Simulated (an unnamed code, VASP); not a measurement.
This is a calculation of Cr for the unnamed code.

File input.yaml:

```yaml
crystal:
  lattice:
    - [2.6585966991, 0.0, 0.0]
    - [-1.3292983495, 2.3024122798, 0.0]
    - [0.0, 0.0, 4.3199747394]
  atoms:
    - { symbol: Cr, position: [0.6666666667, 0.3333333333, 0.75], spin: 3.0 }
    - { symbol: Cr, position: [0.3333333333, 0.6666666667, 0.25], spin: 3.0 }
hamiltonian:
  xc: pbe
  pseudopotentials: { kind: paw }
magnetization:
  spin_polarized: true
kpoints:
  mp_grid: { grid: [11, 11, 6] }
scf:
  occupations: { method: fermi_dirac, width: 0.05 }
output:
  forces: true
  stress: true
  eigenvalues: true
```

Potentials or basis: unnamed-code PAW.

Command:

```bash
$ dft run input.yaml --threads 2 --pin off --max-ram 5120MiB --backend cpu --events-out ev --progress --plain --runs-dir out
```

**Question.** Translate it to VASP 6.6.1. Potentials there: VASP PAW PBE potentials, release 64 (Cr_pv).

**Answer.** As run (the cutoff follows the program's own potentials):

The input INCAR:

```
SYSTEM = Cr
ALGO     = Normal         ! electronic algorithm
EDIFF    = 1E-7           ! SCF threshold, eV
ENCUT    = 520            ! plane-wave cutoff, eV
GGA      = PE             ! functional
ISIF     = 2              ! what is computed and relaxed
ISMEAR   = -1             ! smearing method
ISPIN    = 2              ! spin polarisation
LASPH    = .True.         ! aspherical terms in the spheres
LCHARG   = .False.        ! write CHGCAR
LMAXMIX  = 4              ! l up to which the mixer works
LORBIT   = 11             ! projections on sites
LREAL    = .False.        ! projectors in reciprocal space
LWAVE    = .False.        ! write WAVECAR
MAGMOM   = 3 3            ! initial moments
NBANDS   = 23             ! bands
NELM     = 100            ! most SCF steps
PREC     = Accurate       ! precision mode
SIGMA    = 0.05           ! smearing width, eV
```

KPOINTS

```
k-points
0
Gamma
  11 11 6
  0 0 0
```

POSCAR

```
Cr
1.0
    2.6585966991      0.0000000000      0.0000000000
   -1.3292983495      2.3024122798      0.0000000000
    0.0000000000      0.0000000000      4.3199747394
Cr
2
Direct
    0.6666666667      0.3333333333      0.7500000000
    0.3333333333      0.6666666667      0.2500000000
```

Potentials or basis: VASP PAW PBE potentials, release 64 (Cr_pv).

Run with:

```bash
$ cat potpaw_PBE.64/Cr_pv/POTCAR > POTCAR
$ mpirun -np 1 vasp_std > vasp.out
```

Both were run:

|  | VASP | unnamed code | unnamed code less VASP |
| --- | --- | --- | --- |
| gap on the k mesh at the Fermi level (eV) | none | none | - |
| pressure (GPa) | -19.2 | -19.1 | +0.07 |
| largest component of the traceless stress (GPa) | 5.43 | 5.88 | +0.452 |
| net moment per atom (μB) | 0.56 | 0.51 | -0.053 |
| size of the moment on the site where the two differ most (μB) | 0.52 | 0.46 | -0.059 |

Site moments also hang on the region over which each program counts them. A gap of «none» marks a metal or a gap that the smearing closes. The two sets of potentials don't hold the same shells in valence.

Time and hardware:

|  | unnamed code | VASP |
| --- | --- | --- |
| wall time | 4 s | not given |
| run on | 2 threads | 1 core |
| processor | Arm Neoverse V1 | Intel Xeon Platinum 8488C (Sapphire Rapids) |
| launch command | `dft run input.yaml --threads 2 --pin off --max-ram 5120MiB --backend cpu --events-out ev --progress --plain --runs-dir out` | `mpirun -np 1 vasp_std > vasp.out` |

Each run was timed once on a shared host, so it is rough. A run may also have computed things that aren't shown. The unnamed code was a development build.
